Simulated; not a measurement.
Tl3Ga: what symmetry allows forces and stress to be

```yaml
crystal:
  lattice:
    - [0.15510, 3.90011, 3.90011]
    - [3.90011, 0.15510, 3.90011]
    - [3.90011, 3.90011, 0.15510]
  atoms:
    - { symbol: Tl, position: [0.24757, 0.24757, 0.24757] }
    - { symbol: Tl, position: [0.76763, 0.76763, 0.76763] }
    - { symbol: Tl, position: [0.48662, 0.48662, 0.48662] }
    - { symbol: Ga, position: [0.99818, 0.99818, 0.99818] }
```

The calculation used DFT PBE, scalar-relativistic, plane waves, PAW.

Plane waves to 420 eV, a k mesh through Γ of 9×9×9 on the computed 4-atom cell and Gaussian smearing (0.10 eV); no spin polarisation.

This distorted cell has space group R3m, with 6 operations.

Question: Without a calculation: in which directions can each atom feel a force?

Answer: A force must be left unchanged by every operation that keeps its atom in place, so it lies in the space that those operations leave fixed. Atoms that the group maps onto each other feel forces of one size.
| atom | site symmetry | operations at the site | equivalent to atom | allowed force (Cartesian) |
| --- | --- | --- | --- | --- |
| Tl1 | 3m | 6 | 1 | along (0.58, 0.58, 0.58) |
| Tl2 | 3m | 6 | 2 | along (0.58, 0.58, 0.58) |
| Tl3 | 3m | 6 | 3 | along (0.58, 0.58, 0.58) |
| Ga4 | 3m | 6 | 4 | along (0.58, 0.58, 0.58) |

That leaves 4 independent force components of 12, tied by 1 condition that the forces sum to zero, so 3 remain. A relaxation in this cell that keeps the symmetry moves the atoms in these directions alone.

Question: And the stress tensor?

Answer: It must be invariant under the point group, which leaves 2 independent components: xx = yy, xx = zz, yy = zz, yz = xz, yz = xy, xz = xy.

Question: Do the computed values obey this?

Answer: Yes. Forces (eV/Å):
```
Tl1  0.052  0.052  0.052
Tl2 -0.292 -0.292 -0.292
Tl3  0.174  0.174  0.174
Ga4  0.066  0.066  0.066
```

Stress (GPa, compression positive, xx yy zz yz xz xy): 1.58 1.58 1.58 -0.57 -0.57 -0.57. The program imposes the same operations on density, forces and stress, so this confirms the analysis and is no independent test of the calculation.

Spin–orbit coupling is left out, which can shift energies with elements as heavy as these.

Run time: the PBE single point behind this (4 atoms in its input) took 13 s of wall time on one thread (processor not recorded). The program was a development build.
